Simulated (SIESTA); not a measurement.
The system is Li3ClO.

```xyz
5
Lattice="3.9083 0.0000 0.0000 0.0000 3.9083 0.0000 0.0000 0.0000 3.9083" Properties=species:S:1:pos:R:3 pbc="T T T"
Cl    0.0000    0.0000    0.0000
O     1.9542    1.9542    1.9542
Li    1.9542    1.9542    0.0000
Li    1.9542    0.0000    1.9542
Li    0.0000    1.9542    1.9542
```

The cell comes from a database or a generator and needn't be the stable form of this composition.

Program: SIESTA 5.4.2. Alike in all runs: task band structure; no spin polarisation; cell as given; k mesh 7 × 7 × 7; smearing fermi-dirac 0.05 eV; grid cutoff 800 Ry; energy shift 0.003 Ry.

Question: Order these runs on this cell by their pressure, lowest first.
A. level PBE; potentials or basis PseudoDojo 0.4 standard (PBE files), DZP (energy shift 0.003 Ry; two zetas on semicore shells)
B. level PBEsol; potentials or basis PseudoDojo 0.4 standard (PBEsol files), DZP (energy shift 0.003 Ry; two zetas on semicore shells)
C. level LDA; potentials or basis PseudoDojo 0.4 standard (LDA files), DZP (energy shift 0.003 Ry; two zetas on semicore shells)

Answer: C (-5.0 GPa), B (-2.2 GPa), A (-0.3 GPa).

Caveats: the basis of atomic orbitals isn't converged, which shifts pressures, moduli and gaps.

Wall-clock times with 5 atoms in the input: LDA band structure, 1.8 min; PBE band structure, 1.8 min; PBEsol band structure, 1.9 min. They ran on one thread of Arm Neoverse V1. Launch command of the longest: `siesta Li3ClO.fdf > Li3ClO.out 2>&1`. The times give a sense of scale, and aren't a controlled comparison. The hosts were shared with other jobs, which can slow a run.
